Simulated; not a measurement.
AlN (P6_3mc) under pressure

```yaml
crystal:
  lattice:
    - [3.10670, 0.00000, 0.00000]
    - [-1.55335, 2.69048, 0.00000]
    - [0.00000, 0.00000, 4.97852]
  atoms:
    - { symbol: Al, position: [0.33333, 0.66667, 0.99920] }
    - { symbol: Al, position: [0.66667, 0.33333, 0.49920] }
    - { symbol: N, position: [0.33333, 0.66667, 0.38080] }
    - { symbol: N, position: [0.66667, 0.33333, 0.88080] }
```

This is the zero-pressure cell under r²SCAN. Cell and atoms are relaxed by PAW (default files of the program, cutoff 500 eV, stress met within about 0.05 GPa) at each pressure, in this structure whether or not another phase would take over; P is the pressure reached, less that of this cell. Levels come from r²SCAN, PAW on the program's default frozen-core files (fitted under PBE), scalar-relativistic; k mesh 8×8×4, fixed occupations, cutoff 500 eV. Conduction levels are in eV over the valence top (at Γ), at fixed fractional wave vectors («min» is a refined band extremum of the unstrained crystal off the named points). Zone-centre phonons come from finite displacements by PAW, without the LO-TO term.

| P (GPa) | V/V₀ | c/a | Γ | min (oblique) | L (oblique) | M ⊥ z | E2 (cm⁻¹) | B1 (cm⁻¹) |
| --- | --- | --- | --- | --- | --- | --- | --- | --- |
| -1.99 | 1.0097 | 1.6034 | 4.795 | 5.605 | 5.965 | 6.430 | 249.5 | 732.4 |
| 0.00 | 1.0000 | 1.6025 | 4.880 | 5.635 | 6.000 | 6.454 | 249.6 | 740.0 |
| 2.01 | ? | ? | ? | ? | ? | ? | ? | ? |
| 4.00 | 0.9818 | 1.6005 | 5.042 | 5.692 | 6.063 | 6.499 | 249.7 | 754.5 |
| 7.00 | 0.9691 | 1.5989 | 5.156 | 5.731 | 6.108 | 6.531 | 249.7 | 765.0 |
| 10.00 | 0.9571 | 1.5974 | 5.266 | 5.768 | 6.150 | 6.561 | 249.7 | 775.3 |
| 15.01 | 0.9385 | 1.5947 | 5.439 | 5.825 | 6.215 | 6.608 | 249.7 | 791.8 |

Task: Fit the third-order Birch-Murnaghan equation to the rows shown.

Result: With f = [(V₀/V)^(2/3) − 1]/2, the normalised pressure F = P/[3f(1 + 2f)^(5/2)] is 210.5 GPa at f = -0.0032, 209.6 GPa at f = 0.0062, 209.3 GPa at f = 0.0106, 209.0 GPa at f = 0.0148, 208.5 GPa at f = 0.0216. The line F = B₀[1 + (3/2)(B′ − 4)f] gives B₀ = 210.2 GPa and B′ = 3.7.

Task: What are the volume deformation potentials and pressure coefficients of these levels at zero pressure?

Result: 

| level | dE/dlnV (eV) | dE/dP = −(dE/dlnV)/B₀ (meV/GPa) | mean slope up to 4.0 GPa (meV/GPa) |
| --- | --- | --- | --- |
| Γ | -8.81 | 41.9 | 40.4 |
| min (oblique) | -3.10 | 14.7 | 14.0 |
| L (oblique) | -3.50 | 16.6 | 15.9 |
| M ⊥ z | -2.46 | 11.7 | 11.3 |

dE/dlnV is the slope of a cubic fit in ln V at V₀. The last column is read from two rows and shows how the slope bends with pressure.

Task: What mode Grüneisen parameters follow?

Result: γ = −d ln ω/d ln V at V₀ from a quadratic fit in ln V: E2 0.02, B1 1.06.

Task: Fill the row at 2.01 GPa.

Result: The fits give V/V₀ = 0.9907 and Γ = 4.962 eV. Computed: V/V₀ = 0.9907, c/a = 1.6015, Γ = 4.963, min (oblique) = 5.664, L (oblique) = 6.032, M ⊥ z = 6.477, E2 (cm⁻¹) = 249.6, B1 (cm⁻¹) = 747.4.

Keep in mind: no other phase was computed; many crystals of this kind change structure within this range, and rows or crossings beyond such a change describe a metastable lattice; frozen-core PAW files fitted under PBE, their cores solved anew for the functional of the run; semilocal gaps are low, and the spacing of valleys can be off by tenths of an eV; levels are read at fixed fractional k, so an edge that moves off these points is missed.

Time and hardware: 21 timed runs behind this needed 3 to 25 s of wall time each (median 9.1 s), on 2 threads of Arm Neoverse V1. Among them: r2SCAN relaxation (7 runs, 4 atoms), 6.2 to 17 s each; r2SCAN phonon run (7 runs), 23 to 25 s each. Launch command: `dft run input.yaml --threads 2 --pin off --max-ram 5120MiB --backend cpu --events-out ev --progress --plain --runs-dir out`. This isn't a like-for-like benchmark. The hosts were shared with other jobs. The program was a development build.
